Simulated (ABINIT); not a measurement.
# CrN2 (P1) in ABINIT: single point with PBEsol

Aim: the single point of CrN2 with PBEsol.

All numbers are computed with ABINIT 10.8.3 (patched build); they aren't measurements. Logs are shortened: lines on timing, memory, paths and dates and some standing lists are left out, and cuts for length are marked. The log counts tension as positive stress, the text compression.

## (1) The cell of the first run

The typed cell holds 6 atoms: a = 3.902 Å, b = 4.810 Å, c = 2.784 Å, α = 90.00°, β = 90.00°, γ = 90.00°.

The cell comes from a database or a generator and needn't be the stable form of this composition.

## (2) Single point, PBEsol, collinear spin, ferromagnetic start (atoms moved at random, drawn with an rms of 0.05 Å)

The input, run.abi:

```
# Pseudopotentials
pp_dirpath "./"
pseudos "Cr.GGA_PBE-JTH.xml, N.GGA_PBE-JTH.xml"

# Structure
acell 7.3733069369 9.0886604731 5.2613187844
rprim
     1.0000000000     0.0000000000     0.0000000000
     0.0000000000     1.0000000000     0.0000000000
     0.0000000000     0.0000000000     1.0000000000
ntypat 2
znucl 24 7
natom 6
typat 1 1 2 2 2 2
xcart
    -0.0265144117     0.0782261007     0.0821081409
     3.6643492150     4.6225926919     2.5820974198
     6.3508873305     5.3675992795    -0.0295949182
     0.9295601788     3.7670316382    -0.0416328155
     2.6621619628     8.2928937167     2.5609784862
     4.7289146438     0.7808977078     2.5462994068
chkprim 0
chksymtnons 0
tolsym 1.0e-6

# Plane-wave basis
ecut 26.0
pawecutdg 48.0
pawxcdev 0

# k points
kptopt 1
ngkpt 7 6 10
nshiftk 1
shiftk 0.0 0.0 0.0

# Exchange and correlation
ixc -116133

# Bands and occupations
nband 31
occopt 3
tsmear 0.05 eV

# Spin
nsppol 2
spinat
     0.0000000000     0.0000000000     3.0000000000
     0.0000000000     0.0000000000     3.0000000000
     0.0000000000     0.0000000000     0.0000000000
     0.0000000000     0.0000000000     0.0000000000
     0.0000000000     0.0000000000     0.0000000000
     0.0000000000     0.0000000000     0.0000000000

# SCF cycle
nstep 100
tolvrs 1.0e-9

# Output
iomode 3
prtwf 0
prteig 0
prtebands 0
enunit 1
prtden 1
prtvha 1
prtvclmb 1
prtpot 1
```

Potentials or basis: JTH PAW PBE v2.0.

Launch:

```bash
mpirun --bind-to none -np 4 abinit run.abi > log 2>&1
```

run.abo:

```text
.Version 10.8.3 of ABINIT
 Symmetries : space group P1 (#  1); Bravais aP (primitive triclinic)
================================================================================
 Values of the parameters that define the memory need of the present run
     intxc =       0    ionmov =       0      iscf =      17    lmnmax =      18
     lnmax =       6     mgfft =      45  mpssoang =       3    mqgrid =    3001
     natom =       6  nloc_mem =       2    nspden =       2   nspinor =       1
    nsppol =       2      nsym =       1    n1xccc =       1    ntypat =       2
    occopt =       3   xclevel =       2
       mpw =        2256          nfft =       43740          nkpt =         212
Pmy_natom=         2
 PAW method is used; the additional fine FFT grid is defined by:
   mgfftf=        60    nfftf =    103680
================================================================================
================================================================================

--------------------------------------------------------------------------------
------------- Echo of variables that govern the present computation ------------
--------------------------------------------------------------------------------
 -outvars: echo values of preprocessed input variables --------
            acell      7.3733069369E+00  9.0886604731E+00  5.2613187844E+00 Bohr
              amu      5.19961000E+01  1.40067400E+01
          chkprim           0
      chksymtnons           0
             ecut      2.60000000E+01 Hartree
           enunit           1
                       outvar_i_n : Printing only first  50 k-points.
              ixc     -116133
                       outvar_i_n : Printing only first  50 k-points.
         kptrlatt        7    0    0      0    6    0      0    0   10
          kptrlen      5.16131486E+01
            natom           6
            nband          31
            ngfft          36      45      27
          ngfftdg          48      60      36
             nkpt         212
           nspden           2
           nsppol           2
            nstep         100
             nsym           1
           ntypat           2
                       prtocc : prtvol=0, do not print more k-points.
                       1.000000  1.000000  1.000000  1.000000  1.000000  1.000000
                       1.000000  1.000000  1.000000  1.000000  1.000000  1.000000
                       1.000000  1.000000  1.000000  1.000000  1.000000  1.000000
                       1.000000  1.000000  1.000000  1.000000  1.000000  1.000000
                       0.000000  0.000000  0.000000  0.000000  0.000000  0.000000
                       0.000000
                       1.000000  1.000000  1.000000  1.000000  1.000000  1.000000
                       1.000000  1.000000  1.000000  1.000000  1.000000  1.000000
                       1.000000  1.000000  1.000000  1.000000  1.000000  1.000000
                       1.000000  1.000000  1.000000  1.000000  1.000000  1.000000
                       0.000000  0.000000  0.000000  0.000000  0.000000  0.000000
                       0.000000
                       1.000000  1.000000  1.000000  1.000000  1.000000  1.000000
[... 531 lines left out ...]
   7.93597    7.95938    8.13337    8.24220   11.75617   13.67021   13.78640
 prteigrs : prtvol=0 or 1, do not print more k-points.

 Eigenvalues (   eV  ) for nkpt= 212  k points, SPIN DOWN:
 kpt#   1, nband= 31, wtk=  0.00238, kpt=  0.0000  0.0000  0.0000 (reduced coord)
 -61.67882  -61.57576  -33.29644  -33.20464  -33.17882  -33.08468  -32.85130  -32.77310
 -11.88024  -10.80121   -2.70766   -2.21924    1.20721    1.35193    2.59654    3.99614
   4.52719    4.83529    5.36320    5.56098    6.90490    7.12586    9.17255    9.21231
   9.82283   10.27288   10.81957   10.88511   13.11531   14.30039   14.35217
 prteigrs : prtvol=0 or 1, do not print more k-points.

--- !EnergyTerms
iteration_state     : {dtset: 1, }
comment             : Components of total free energy in Hartree
kinetic             :  5.41145853650948E+01
hartree             :  4.54275222229140E+01
xc                  : -1.99071716338745E+01
Ewald energy        : -1.58633684979055E+02
psp_core            :  9.03964474675263E+00
local_psp           : -1.38298384965151E+02
PAW spherical_terms : -6.44994959019209E+00
internal            : -2.14707438833512E+02
'-kT*entropy'       : -3.11546095323563E-04
total_energy        : -2.14707750379607E+02
total_energy_eV     : -5.84249552558516E+03
...

--- !EnergyTermsDC
iteration_state     : {dtset: 1, }
comment             : '"Double-counting" decomposition of free energy'
band_energy         : -2.20769896505133E+01
Ewald energy        : -1.58633684979055E+02
psp_core            :  9.03964474675263E+00
xc_dc               : -4.05894809111397E+01
PAW spherical_terms : -2.44691736055398E+00
internal            : -2.14707428154510E+02
'-kT*entropy'       : -3.11546095323563E-04
total_energy_dc     : -2.14707739700605E+02
total_energy_dc_eV  : -5.84249523499471E+03
...

--- !EnergyTermsWithPAWCore
iteration_state     : {dtset: 1, }
comment             : 'Components of total free energy, including PAW core contributions'
Total energy        : -2.31792183908214E+03
Total energy DC     : -2.31792182840314E+03
Total energy (eV)   : -6.30738664512587E+04
Total energy DC (eV): -6.30738661606683E+04
...

 Cartesian components of stress tensor (hartree/bohr^3)
  sigma(1 1)=  3.54097054E-04  sigma(3 2)= -2.84350010E-06
  sigma(2 2)=  3.39584988E-04  sigma(3 1)=  2.30879041E-05
  sigma(3 3)=  2.59840043E-04  sigma(2 1)=  6.79360635E-05

-Cartesian components of stress tensor (GPa)         [Pressure= -9.3512E+00 GPa]
- sigma(1 1)=  1.04178950E+01  sigma(3 2)= -8.36586613E-02
- sigma(2 2)=  9.99093529E+00  sigma(3 1)=  6.79269590E-01
- sigma(3 3)=  7.64475799E+00  sigma(2 1)=  1.99874800E+00

== END DATASET(S) ==============================================================
================================================================================

 -outvars: echo values of variables after computation  --------
            acell      7.3733069369E+00  9.0886604731E+00  5.2613187844E+00 Bohr
           etotal     -2.1470773970E+02
            fcart      6.1317713395E-03 -6.8673104213E-03 -7.4608193008E-03
                      -2.8783295445E-03 -7.5240202965E-03  1.9421331429E-03
                      -3.2337526201E-03  4.8668170883E-03  1.5209116600E-06
                       8.5233033461E-03 -1.3871018786E-05  9.5496329295E-04
                       1.1804455070E-02  8.0973137061E-03  6.3381612212E-04
                      -2.0347447592E-02  1.4410709422E-03  3.9283858311E-03
           strten      3.5409705401E-04  3.3958498841E-04  2.5984004284E-04
                      -2.8435001012E-06  2.3087904082E-05  6.7936063518E-05
           xangst     -1.4030822423E-02  4.1395469760E-02  4.3449756964E-02
                       1.9390900961E+00  2.4461707062E+00  1.3663871100E+00
                       3.3607448420E+00  2.8404112140E+00 -1.5660956259E-02
                       4.9190206245E-01  1.9934272943E+00 -2.2031137173E-02
                       1.4087554415E+00  4.3884103643E+00  1.3552114516E+00
                       2.5024338601E+00  4.1323327073E-01  1.3474436173E+00
             xred     -3.5959999939E-03  8.6070000009E-03  1.5605999991E-02
                       4.9697500000E-01  5.0861100000E-01  4.9077000000E-01
                       8.6133500000E-01  5.9058200000E-01 -5.6250000072E-03
                       1.2607099999E-01  4.1447599999E-01 -7.9129999922E-03
                       3.6105400000E-01  9.1244400000E-01  4.8675600000E-01
                       6.4135600000E-01  8.5919999995E-02  4.8396600000E-01
 Calculation completed.
```

It took 12 min on 4 MPI ranks of Arm Neoverse V1, shared host; peak memory 1.4 GiB.

Results:

```
Free energy                                           : -5842.4952 eV
Pressure                                              : -9.4 GPa
Largest force                                         : 1.068 eV/Å
Band gap on the k mesh                                : none (metal or under the smearing width)
Net moment                                            : 4.19 μB per cell
Site moments                                          : Cr +2.02, +2.11; N -0.06, -0.07 μB
Valence electrons inside the program's atomic spheres : Cr 12.15, 12.12; N 2.58, 2.57, 2.56
```

Forces in eV/Å, atoms in the order of the input:
```
Cr   0.315 -0.353 -0.384
Cr  -0.148 -0.387  0.100
N   -0.166  0.250  0.000
N    0.438 -0.001  0.049
N    0.607  0.416  0.033
N   -1.046  0.074  0.202
```

Stress tensor (GPa, compression positive):
```
-10.42  -2.00  -0.68
 -2.00  -9.99   0.08
 -0.68   0.08  -7.64
```

Caveat: the PAW data sets were made with another functional, which shifts forces and pressure a little; only a ferromagnetic start was run, and an antiferromagnetic order may lie lower in energy.
